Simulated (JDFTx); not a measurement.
The system is MnI2.

```xyz
3
Lattice="4.1600 0.0000 0.0000 -2.0800 3.6027 0.0000 0.0000 0.0000 6.8200" Properties=species:S:1:pos:R:3 pbc="T T T"
I     2.0800    1.2009    5.1150
I     0.0000    2.4018    1.7050
Mn    0.0000    0.0000    0.0000
```

* Program: JDFTx 1.7.0 (patched build)
* Task: relaxation of cell and atoms
* Functional: PBEsol
* Potentials or basis: PseudoDojo-SR-PBEsol-0.4.1-standard with smoothed tails
* Cutoff: 1306 eV
* Density cutoff: 10449 eV
* k mesh: 3 × 3 × 2
* Occupations: fermi-dirac, width 0.05 eV
* Spin: collinear spin, ferromagnetic start
* Starting moments: [0.0, 0.0, 4.0] μB

At the start: pressure -1.8 GPa; volume 34.07 Å³/atom.

Question: Where does the relaxation end?

Answer: Over 11 steps the energy falls by 19.9 meV/atom and the volume is 33.63 Å³/atom (-1.3 %); space group P-3m1 (No. 164, to 0.05 Å); moment 5.00 μB per cell.

The path:
| step | energy change (eV) | largest force (eV/Å) | pressure (GPa) | volume (Å³) |
| --- | --- | --- | --- | --- |
| 1 | 0.0000 | 0.5291 | -1.83 | 102.21 |
| 2 | -0.0212 | 0.4310 | -1.48 | 101.71 |
| 3 | -0.0578 | 0.0930 | -0.22 | 100.22 |
| 4 | -0.0593 | 0.0207 | 0.03 | 100.04 |
| 5 | -0.0594 | 0.0089 | 0.05 | 100.12 |
| 6 | -0.0595 | 0.0047 | 0.03 | 100.29 |
| 7 | -0.0595 | 0.0101 | -0.01 | 100.54 |
| 8 | -0.0596 | 0.0003 | -0.05 | 101.14 |
| 9 | -0.0596 | 0.0069 | 0.01 | 100.98 |
| 10 | -0.0596 | 0.0066 | 0.02 | 100.93 |
| 11 | -0.0597 | 0.0016 | 0.01 | 100.90 |

Final structure:
```cif
data_structure
_symmetry_space_group_name_H-M 'P 1'
_symmetry_Int_Tables_number 1
_cell_length_a 4.1400
_cell_length_b 4.1400
_cell_length_c 6.7975
_cell_angle_alpha 90.000
_cell_angle_beta 90.000
_cell_angle_gamma 120.000
_cell_volume 100.90
loop_
_atom_site_label
_atom_site_type_symbol
_atom_site_fract_x
_atom_site_fract_y
_atom_site_fract_z
_atom_site_occupancy
I1 I 0.66667 0.33333 0.76410 1
I2 I 0.33333 0.66667 0.23590 1
Mn1 Mn 0.00000 0.00000 0.00000 1
```

Caveat: the k mesh is coarse (spacing up to 0.58 Å⁻¹), so the values aren't converged; this functional lacks dispersion, which binds the layers, so the pressure and a relaxed spacing across them are unreliable.

Cost: the PBEsol cell relaxation behind this (3 atoms in its input) took 25 min of wall time on 2 threads of Intel Xeon Platinum 8375C (Ice Lake). Launch command: `jdftx -c 2 -i MnI2.in -o MnI2.out`. The host was shared with other jobs.
